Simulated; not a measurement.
Relaxation of AlGaN₂

The calculation used DFT PBEsol, scalar-relativistic, plane waves, PAW. Run with 420 eV cutoff, 12×12×6 k-mesh, Gaussian smearing of 0.02 eV, no spin polarisation.

What was changed: strain along c alone, the other axes held, atoms relaxed: -4.0 %.

Command:

```bash
dft run input.yaml --threads 1 --pin off --max-ram 2560MiB --backend cpu --events-out ev --progress --plain --runs-dir out
```

Input:

```yaml
crystal:
  lattice:
    - [3.1466768008, 0.0, 0.0]
    - [-1.5733384004, 2.725102047, 0.0]
    - [0.0, 0.0, 4.8925132088]
  atoms:
    - { symbol: Al, position: [0.0, 0.0, 1.0014744654] }
    - { symbol: Ga, position: [0.6666666667, 0.3333333333, 0.4991705508] }
    - { symbol: "N", position: [0.6666666667, 0.3333333333, 0.1105516836] }
    - { symbol: "N", position: [0.0, 0.0, 0.6252033101] }
basis:
  ecutwfc: 420
kpoints:
  mp_grid: { grid: [12, 12, 6] }
hamiltonian:
  xc: pbesol
scf:
  occupations: { method: gaussian, width: 0.02 }
output:
  forces: true
  stress: true
  eigenvalues: true
  write_density: true
  write_potential: true
  elf: true
  volumetric_format: npy
relax:
  adjacent_minimum: "off"
  f_tol: 0.008
  max_steps: 40
```

F is the free energy.

Steps:

```
step F − F(1) (eV) largest force component (eV/Å)
   1         0.0000                           0.348
   2        -0.0037                           0.248
   3        -0.0074                           0.028
   4        -0.0074                           0.027
   5        -0.0075                           0.003
```

Relaxed structure:

```
CELL_PARAMETERS angstrom
3.14668 0.00000 0.00000
-1.57334 2.72510 0.00000
0.00000 0.00000 4.89251
ATOMIC_POSITIONS crystal
Al 0.00000 0.00000 0.00383
Ga 0.66667 0.33333 0.50153
N 0.66667 0.33333 0.10816
N 0.00000 0.00000 0.62288
```

It takes space group P3m1 (No. 156, trigonal). Conventional cell: a = 3.147 Å, b = 3.147 Å, c = 4.893 Å, α = 90.00°, β = 90.00°, γ = 120.00°. Al (site symmetry 3m) is surrounded by 4 N at 1.86 to 1.89 Å. Ga (site symmetry 3m) is surrounded by 4 N at 1.91 to 1.92 Å. Around N (site symmetry 3m) lie 3 Al at 1.89 Å and 1 Ga at 1.92 Å. N (site symmetry 3m) has 1 Al at 1.86 Å and 3 Ga at 1.91 Å as nearest neighbours.

The run converged. The run took 35 s on 1 thread of Arm Neoverse V2, with other jobs on the host, peak memory 0.39 GiB.